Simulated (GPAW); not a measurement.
# Sc3InN (Pm-3m) in GPAW: convergence with plane-wave cutoff (eV)

Aim: find how far plane-wave cutoff (eV) must go before the results for Sc3InN settle, at LDA. This setting moves, with any that are tied to it; all else stays.

Program: GPAW 26.7.0. These are calculated values, not measurements. Logs are shortened: lines on timing, memory, paths and dates and some standing lists are left out, and cuts for length are marked. The log counts tension as positive stress, the text compression.

### 1 Starting point

Symmetry: Pm-3m, No. 221, cubic system. Conventional cell: a = 4.448 Å, b = 4.448 Å, c = 4.448 Å, α = 90.00°, β = 90.00°, γ = 90.00°. In (site symmetry m-3m) is surrounded by 12 Sc at 3.15 Å. Around Sc (site symmetry 4/mmm) lie 2 N at 2.22 Å. Around N (site symmetry m-3m) lie 6 Sc at 2.22 Å.

### 2 With plane-wave cutoff (eV) 300

run.py

```python
from ase import Atoms
from ase.dft.bandgap import bandgap
from ase.io import write
from ase.units import GPa
from gpaw import GPAW, PW

atoms = Atoms(['In', 'Sc', 'Sc', 'Sc', 'N'],
              cell=[[4.4482, 0.0, 0.0],
                    [0.0, 4.4482, 0.0],
                    [0.0, 0.0, 4.4482]],
              scaled_positions=[[0.0, 0.0, 0.0],
                                [0.5, 0.0, 0.5],
                                [0.0, 0.5, 0.5],
                                [0.5, 0.5, 0.0],
                                [0.5, 0.5, 0.5]],
              pbc=True)

calc = GPAW(mode=PW(300),
            xc='LDA',
            kpts={'size': (5, 5, 5), 'gamma': True},
            occupations={'name': 'fermi-dirac', 'width': 0.05},
            nbands=46,
            convergence={'density': 1e-05, 'energy': 1e-05},
            maxiter=100,
            txt='gpaw.txt')
atoms.calc = calc
energy = atoms.get_potential_energy()
forces = atoms.get_forces()
stress = atoms.get_stress()
calc.write('gs.gpw')
write('result.traj', atoms)
print(f'Energy: {energy:.6f} eV')
print('Forces (eV/A):')
print(forces.round(4))
print('Stress (GPa):', (stress / GPa).round(3))
print('Fermi level:', round(calc.get_fermi_level(), 4), 'eV')
print(f'Gap: {bandgap(calc)[0]:.4f} eV, direct: {bandgap(calc, direct=True)[0]:.4f} eV')
```

Potentials or basis: the program's PAW data sets (release 1.2.1) made for this functional, pw.

Run with:

```sh
$ OMP_NUM_THREADS=1 python run.py
```

Wall time 13 s (1 thread of Arm Neoverse V2, shared host); peak memory 0.15 GiB.

Results:

```yaml
Free_energy: -28.6657 eV
Pressure: -26.1 GPa
Band_gap_on_the_k_mesh: none (metal or under the smearing width)
```

### 3 With plane-wave cutoff (eV) 350

run.py, as its differences from that of step 2:

```diff
@@ -17,3 +17,3 @@
 
-calc = GPAW(mode=PW(300),
+calc = GPAW(mode=PW(350),
             xc='LDA',
```

Potentials or basis: the program's PAW data sets (release 1.2.1) made for this functional, pw.

Run with:

```sh
$ OMP_NUM_THREADS=1 python run.py
```

It took 13 s on 1 thread of Arm Neoverse V2, shared host; peak memory 0.16 GiB.

What came out:

```yaml
Free_energy: -31.0182 eV
Pressure: -22.1 GPa
Band_gap_on_the_k_mesh: none (metal or under the smearing width)
```

### 4 With plane-wave cutoff (eV) 400

run.py, as its differences from that of step 3:

```diff
@@ -17,3 +17,3 @@
 
-calc = GPAW(mode=PW(350),
+calc = GPAW(mode=PW(400),
             xc='LDA',
```

Run with:

```sh
$ OMP_NUM_THREADS=1 python run.py
```

Wall time 17 s (1 thread of Arm Neoverse V2, shared host); peak memory 0.17 GiB.

What came out:

| Quantity | Value |
| --- | --- |
| Free energy | -32.5966 eV |
| Pressure | -17.5 GPa |
| Band gap on the k mesh | none (metal or under the smearing width) |

### 5 With plane-wave cutoff (eV) 500

run.py, as its differences from that of step 4:

```diff
@@ -17,3 +17,3 @@
 
-calc = GPAW(mode=PW(400),
+calc = GPAW(mode=PW(500),
             xc='LDA',
```

Run with:

```sh
$ OMP_NUM_THREADS=1 python run.py
```

Run time: 25 s. Hardware: 1 thread of Arm Neoverse V2, shared host; peak memory 0.19 GiB.

What came out:

* Free energy: -34.0776 eV
* Pressure: -11.0 GPa
* Band gap on the k mesh: none (metal or under the smearing width)

### 6 With plane-wave cutoff (eV) 600

run.py, as its differences from that of step 5:

```diff
@@ -17,3 +17,3 @@
 
-calc = GPAW(mode=PW(500),
+calc = GPAW(mode=PW(600),
             xc='LDA',
```

Potentials or basis: the program's PAW data sets (release 1.2.1) made for this functional, pw.

Run with:

```sh
$ OMP_NUM_THREADS=1 python run.py
```

It took 31 s on 1 thread of Arm Neoverse V2, shared host; peak memory 0.21 GiB.

It converged, with:

* Free energy: -34.5464 eV
* Pressure: -8.0 GPa
* Band gap on the k mesh: none (metal or under the smearing width)

### 7 With plane-wave cutoff (eV) 700

run.py, as its differences from that of step 6:

```diff
@@ -17,3 +17,3 @@
 
-calc = GPAW(mode=PW(600),
+calc = GPAW(mode=PW(700),
             xc='LDA',
```

Run with:

```sh
$ OMP_NUM_THREADS=1 python run.py
```

Wall time 36 s (1 thread of Arm Neoverse V2, shared host); peak memory 0.22 GiB.

It converged, with:

```
Free energy            : -34.6832 eV
Pressure               : -6.8 GPa
Band gap on the k mesh : none (metal or under the smearing width)
```

### 8 With plane-wave cutoff (eV) 800

run.py, as its differences from that of step 7:

```diff
@@ -17,3 +17,3 @@
 
-calc = GPAW(mode=PW(700),
+calc = GPAW(mode=PW(800),
             xc='LDA',
```

Run with:

```sh
$ OMP_NUM_THREADS=1 python run.py
```

Run time: 48 s. Hardware: 1 thread of Arm Neoverse V2, shared host; peak memory 0.25 GiB.

It converged, with:

| Item | Value |
| --- | --- |
| Free energy | -34.7202 eV |
| Pressure | -6.4 GPa |
| Band gap on the k mesh | none (metal or under the smearing width) |

### 9 With plane-wave cutoff (eV) 1000

run.py, as its differences from that of step 8:

```diff
@@ -17,3 +17,3 @@
 
-calc = GPAW(mode=PW(800),
+calc = GPAW(mode=PW(1000),
             xc='LDA',
```

Potentials or basis: the program's PAW data sets (release 1.2.1) made for this functional, pw.

Run with:

```sh
$ OMP_NUM_THREADS=1 python run.py
```

It took 72 s on 1 thread of Arm Neoverse V2, shared host; peak memory 0.31 GiB.

Results (log left out):

```
Free energy            : -34.7309 eV
Pressure               : -6.2 GPa
Band gap on the k mesh : none (metal or under the smearing width)
```

### 10 With plane-wave cutoff (eV) 1200

run.py, as its differences from that of step 9:

```diff
@@ -17,3 +17,3 @@
 
-calc = GPAW(mode=PW(1000),
+calc = GPAW(mode=PW(1200),
             xc='LDA',
```

Potentials or basis: the program's PAW data sets (release 1.2.1) made for this functional, pw.

Run with:

```sh
$ OMP_NUM_THREADS=1 python run.py
```

gpaw.txt:

```text
__  _  _
 | _ |_)|_||  |
 |__||  | ||/\| - 26.7.0

Input parameters:
  mode=PW(ecut=1200.0),
  convergence={'density': 1e-05, 'energy': 1e-05},
  kpts=MonkhorstPack(size=(5, 5, 5), gamma=True),
  maxiter=100,
  nbands=46,
  occupations=Occupations(name='fermi-dirac', width=0.05),
  xc=XC(name='LDA')

Diagonalizing LCAO Hamiltonian
Converting LCAO to pw mode
    .----------.
   /|          |
  / |          |
 *  |          |
 |Sc|   N      |
 |  .----------.
 | /  Sc      /
 |/     Sc   /
 In---------*

Atoms  # Å, Bohr magnetons
|   | symbol |        x |        y |        z |    initial magnetic moments |
|---|--------|----------|----------|----------|-----------------------------|
| 0 |     In | 0.000000 | 0.000000 | 0.000000 | ( 0.0000,  0.0000,  0.0000) |
| 1 |     Sc | 2.224100 | 0.000000 | 2.224100 | ( 0.0000,  0.0000,  0.0000) |
| 2 |     Sc | 0.000000 | 2.224100 | 2.224100 | ( 0.0000,  0.0000,  0.0000) |
| 3 |     Sc | 2.224100 | 2.224100 | 0.000000 | ( 0.0000,  0.0000,  0.0000) |
| 4 |      N | 2.224100 | 2.224100 | 2.224100 | ( 0.0000,  0.0000,  0.0000) |

Unit cell  # Å
| periodic |        x |        y |        z |  lengths |    angles |
|----------|----------|----------|----------|----------|-----------|
|      yes | 4.448200 | 0.000000 | 0.000000 | 4.448200 | 90.000000 |
|      yes | 0.000000 | 4.448200 | 0.000000 | 4.448200 | 90.000000 |
|      yes | 0.000000 | 0.000000 | 4.448200 | 4.448200 | 90.000000 |

Number of symmetries: 48
Symmetry operations  # r_c * U_cc + t_c -> r_c
|    | kind |            matrix            |
|----|------|------------------------------|
|  0 |  E   |  1, 0, 0,  0, 1, 0,  0, 0, 1 |
|  1 |  σ   |  1, 0, 0,  0, 1, 0,  0, 0,-1 |
|  2 |  σ   |  1, 0, 0,  0, 0, 1,  0, 1, 0 |
|  3 |  C4  |  1, 0, 0,  0, 0, 1,  0,-1, 0 |
|  4 |  C4  |  1, 0, 0,  0, 0,-1,  0, 1, 0 |
|  5 |  σ   |  1, 0, 0,  0, 0,-1,  0,-1, 0 |
|  6 |  σ   |  1, 0, 0,  0,-1, 0,  0, 0, 1 |
|  7 |  C2  |  1, 0, 0,  0,-1, 0,  0, 0,-1 |
|  8 |  σ   |  0, 1, 0,  1, 0, 0,  0, 0, 1 |
|  9 |  C2  |  0, 1, 0,  1, 0, 0,  0, 0,-1 |
| 10 |  C3  |  0, 1, 0,  0, 0, 1,  1, 0, 0 |
| 11 |  S6  |  0, 1, 0,  0, 0, 1, -1, 0, 0 |
| 12 |  S6  |  0, 1, 0,  0, 0,-1,  1, 0, 0 |
| 13 |  C3  |  0, 1, 0,  0, 0,-1, -1, 0, 0 |
| 14 |  C4  |  0, 1, 0, -1, 0, 0,  0, 0, 1 |
| 15 |  S4  |  0, 1, 0, -1, 0, 0,  0, 0,-1 |
| 16 |  C3  |  0, 0, 1,  1, 0, 0,  0, 1, 0 |
| 17 |  S6  |  0, 0, 1,  1, 0, 0,  0,-1, 0 |
| 18 |  σ   |  0, 0, 1,  0, 1, 0,  1, 0, 0 |
| 19 |  C4  |  0, 0, 1,  0, 1, 0, -1, 0, 0 |
| 20 |  C2  |  0, 0, 1,  0,-1, 0,  1, 0, 0 |
| 21 |  S4  |  0, 0, 1,  0,-1, 0, -1, 0, 0 |
| 22 |  S6  |  0, 0, 1, -1, 0, 0,  0, 1, 0 |
| 23 |  C3  |  0, 0, 1, -1, 0, 0,  0,-1, 0 |
| 24 |  S6  |  0, 0,-1,  1, 0, 0,  0, 1, 0 |
| 25 |  C3  |  0, 0,-1,  1, 0, 0,  0,-1, 0 |
| 26 |  C4  |  0, 0,-1,  0, 1, 0,  1, 0, 0 |
| 27 |  σ   |  0, 0,-1,  0, 1, 0, -1, 0, 0 |
| 28 |  S4  |  0, 0,-1,  0,-1, 0,  1, 0, 0 |
| 29 |  C2  |  0, 0,-1,  0,-1, 0, -1, 0, 0 |
| 30 |  C3  |  0, 0,-1, -1, 0, 0,  0, 1, 0 |
| 31 |  S6  |  0, 0,-1, -1, 0, 0,  0,-1, 0 |
| 32 |  C4  |  0,-1, 0,  1, 0, 0,  0, 0, 1 |
| 33 |  S4  |  0,-1, 0,  1, 0, 0,  0, 0,-1 |
| 34 |  S6  |  0,-1, 0,  0, 0, 1,  1, 0, 0 |
| 35 |  C3  |  0,-1, 0,  0, 0, 1, -1, 0, 0 |
| 36 |  C3  |  0,-1, 0,  0, 0,-1,  1, 0, 0 |
| 37 |  S6  |  0,-1, 0,  0, 0,-1, -1, 0, 0 |
| 38 |  σ   |  0,-1, 0, -1, 0, 0,  0, 0, 1 |
| 39 |  C2  |  0,-1, 0, -1, 0, 0,  0, 0,-1 |
| 40 |  σ   | -1, 0, 0,  0, 1, 0,  0, 0, 1 |
| 41 |  C2  | -1, 0, 0,  0, 1, 0,  0, 0,-1 |
| 42 |  C2  | -1, 0, 0,  0, 0, 1,  0, 1, 0 |
| 43 |  S4  | -1, 0, 0,  0, 0, 1,  0,-1, 0 |
| 44 |  S4  | -1, 0, 0,  0, 0,-1,  0, 1, 0 |
| 45 |  C2  | -1, 0, 0,  0, 0,-1,  0,-1, 0 |
| 46 |  C2  | -1, 0, 0,  0,-1, 0,  0, 0, 1 |
| 47 |  i   | -1, 0, 0,  0,-1, 0,  0, 0,-1 |

BZ-sampling:
  Number of BZ points: 125
  Number of IBZ points: 10

  Monkhorst-Pack size: [5, 5, 5]
  Monkhorst-Pack shift: [0, 0, 0]

K-points  # in reciprocal-cell coordinates
|   |                                coordinates |     weight |
|---|--------------------------------------------|------------|
| 0 | (  0.00000000,   0.00000000,   0.00000000) | 0.00800000 |
| 1 | (  0.20000000,   0.00000000,   0.00000000) | 0.04800000 |
| 2 | (  0.20000000,   0.20000000,   0.00000000) | 0.09600000 |
| 3 | (  0.20000000,   0.20000000,   0.20000000) | 0.06400000 |
| 4 | (  0.40000000,   0.00000000,   0.00000000) | 0.04800000 |
| 5 | (  0.40000000,   0.20000000,   0.00000000) | 0.19200000 |
| 6 | (  0.40000000,   0.20000000,   0.20000000) | 0.19200000 |
| 7 | (  0.40000000,   0.40000000,   0.00000000) | 0.09600000 |
| 8 | (  0.40000000,   0.40000000,   0.20000000) | 0.19200000 |
| 9 | (  0.40000000,   0.40000000,   0.40000000) | 0.06400000 |

Plane wave coefficients: 8345
Cutoff: 1200.0 eV

Spin-components: 1 (collinear spins)
Bands:           46
Projectors:      29
Spin-degeneracy: 2
Datatype:        complex128

Parallelization:
  kpt:    1
  domain: 1
  band:   1

Density:
  Valence electrons: 51.0
  Components: 1
  Grid points: [36 36 36]
  Charge: 0.0  # |e|

Potential:
  Grid points: [36 36 36]

species:
  In:
    name:    Indium
    Z:       49.0
    valence: 13
    core:    36
    charge:  0.0  # [|e|]
    compensation charges:
      type: gauss
      rc: 0.36  # [Å]
      lmax: 2
    cutoffs:
      filter: 2.09  # [Å]
      core: 2.48  # [Å]
    projectors
    | kind |    occ | energy [eV] | rcut [Å] |
    |------|--------|-------------|----------|
    |   5s |  2.000 |      -8.474 |    1.185 |
    |   5p |  1.000 |      -2.700 |    1.244 |
    |   4d | 10.000 |     -18.723 |    1.148 |
    |    s |        |      18.738 |    1.185 |
    |    p |        |      24.512 |    1.244 |
    |    d |        |       8.489 |    1.148 |

    Using partial waves for In as LCAO basis

  Sc:
    name:    Scandium
    Z:       21.0
    valence: 11
    core:    10
    charge:  0.0  # [|e|]
    compensation charges:
      type: gauss
      rc: 0.39  # [Å]
      lmax: 2
    cutoffs:
      filter: 2.14  # [Å]
      core: 1.08  # [Å]
    projectors
    | kind |    occ | energy [eV] | rcut [Å] |
    |------|--------|-------------|----------|
    |   3s |  2.000 |     -54.706 |    1.228 |
    |   4s |  2.000 |      -4.292 |    1.228 |
    |   3p |  6.000 |     -33.568 |    1.281 |
    |   4p |  0.000 |      -1.520 |    1.281 |
    |   3d |  1.000 |      -3.425 |    1.196 |
    |    d |        |      23.786 |    1.196 |

    Using partial waves for Sc as LCAO basis

  N:
    name:    Nitrogen
    Z:       7.0
    valence: 5
    core:    2
    charge:  0.0  # [|e|]
    compensation charges:
      type: gauss
      rc: 0.18  # [Å]
      lmax: 2
    cutoffs:
      filter: 1.11  # [Å]
      core: 0.96  # [Å]
    projectors
    | kind |    occ | energy [eV] | rcut [Å] |
    |------|--------|-------------|----------|
    |   2s |  2.000 |     -18.420 |    0.603 |
    |   2p |  3.000 |      -7.237 |    0.529 |
    |    s |        |       8.791 |    0.603 |
    |    p |        |      19.974 |    0.529 |
    |    d |        |       0.000 |    0.577 |

    Using partial waves for N as LCAO basis

Reference energy: -223530.049502  # eV

eigensolver:
  PPCG
  Converge bands: occupied
  niter=2

density mixing:
  MSR1-Mixer
  Pratt-step length: 0.05
  Maximum mixing coefficient: 0.75
  Old densities: 10
  SVD Regularization: 0.005
  Good broyden scale: 1.0
  Trust region scale: 1.0
  Backstep threshold: 4.0
  History deletion threshold: 6.0
  Fourier metric: weight=20.0, sigma=0.015

occupation numbers:
  Fermi-Dirac:
    width: 0.0500  # eV

poisson solver:
  ecut: 9600.0  # eV

xc functional:
  name: None

convergence criteria:
- Maximum integral of absolute [dens]ity change: 1e-05 electrons / valence electron
- Maximum [total energy] change in last 3 cyles: 1e-05 eV / valence electron
- Maximum integral of absolute [eigenst]ate change: 4e-08 eV^2 / valence electron
maximum number of iterations: 100

SCF iterations
|iter     | |      energy | eigst |  dens |
|---------|-|-------------|-------|-------|
|iter:   1| |  -37.538978 | +0.63 |       |
|iter:   2| |  -36.675603 | -0.54 | -1.18 |
|iter:   3| |  -34.783822 | -0.46 | -1.23 |
|iter:   4| |  -34.727480 | -1.39 | -1.68 |
|iter:   5| |  -34.722793 | -2.29 | -1.91 |
|iter:   6| |  -34.720560 | -2.98 | -2.43 |
|iter:   7| |  -34.720525 | -3.69 | -2.91 |
|iter:   8| |  -34.720534c| -4.60 | -3.55 |
|iter:   9| |  -34.720535c| -5.25 | -4.12 |
|iter:  10| |  -34.720534c| -5.75 | -4.48 |
|iter:  11| |  -34.720534c| -5.94 | -5.13c|
|iter:  12| |  -34.720534c| -6.77 | -5.84c|
|iter:  13| |  -34.720534c| -6.88 | -6.34c|
|iter:  14| |  -34.720534c| -7.72c| -7.07c|

Converged in 14 steps
Energy contributions relative to reference atoms: (reference = -223530.049502)

Energy contributions:
  Kinetic:          14.030278
  Coulomb:         -13.482286
  Zero:              0.815939
  External:          0.000000
  Xc:              -36.072661
  Entropy:          -0.023608
  Spinorbit:         0.000000
  ----------------------------
  Free energy:     -34.732338
  Extrapolated:    -34.720534

dipole moment: (-27.154528, -27.154528, -27.154528)  # |e|*Ang

Fermi level: 7.823
Eigenvalues  # (at kpt = [0.000, 0.000, 0.000])
| band index |      eig [eV] | occ [0-2] |
|------------|---------------|-----------|
|          0 |       -41.236 |     2.000 |
|        ... |               |           |
|         19 |         4.767 |     2.000 |
|         20 |         4.767 |     2.000 |
|         21 |         4.767 |     2.000 |
|         22 |         6.926 |     2.000 |
|         23 |         6.926 |     2.000 |
|         24 |         7.219 |     2.000 |
[... 8 lines left out ...]
|         33 |        10.826 |     0.000 |
|         34 |        10.826 |     0.000 |
|        ... |               |           |
|         45 |        18.582 |     0.000 |

No gap
No difference between direct/indirect transitions

Forces  # eV/Ang
|        x |        y |        z |
|----------|----------|----------|
|  0.00000 |  0.00000 |  0.00000 |  # In   0
|  0.00000 | -0.00000 | -0.00000 |  # Sc   1
| -0.00000 |  0.00000 |  0.00000 |  # Sc   2
| -0.00000 | -0.00000 | -0.00000 |  # Sc   3
|  0.00000 |  0.00000 |  0.00000 |  # N    4

Stress tensor  # eV/Ang^3
|         x |         y |        z |
|-----------|-----------|----------|
|  0.038947 | -0.000000 | 0.000000 |
| -0.000000 |  0.038947 | 0.000000 |
|  0.000000 |  0.000000 | 0.038947 |

# Writing to gs.gpw (mode='')
```

Wall time 80 s (1 thread of Arm Neoverse V2, shared host); peak memory 0.35 GiB.

Results:

* Free energy: -34.7323 eV
* Pressure: -6.2 GPa
* Band gap on the k mesh: none (metal or under the smearing width)

### 11 Result

```
plane-wave cutoff (eV)  energy less the tightest run, at zero smearing (meV/atom)  pressure (GPa)  SCF cycles  CPU time (s)  peak memory (GiB)
                   300                                                    1213.33          -26.08          14            13               0.15
                   350                                                     742.84          -22.05          15            13               0.16
                   400                                                     427.14          -17.52          12            17               0.17
                   500                                                     130.95          -10.96          14            25               0.19
                   600                                                      37.19           -7.96          12            31               0.21
                   700                                                       9.84           -6.80          12            36               0.22
                   800                                                       2.43           -6.39          14            48               0.25
                  1000                                                       0.28           -6.24          14            72               0.31
                  1200                                                       0.00           -6.24          14            80               0.35
```

Against the tightest run, the energy stays within 1 meV/atom from 1000 on; the pressure stays within 0.1 GPa from 1000 on. The tightest run that finished is the yardstick and may itself not be fully converged.
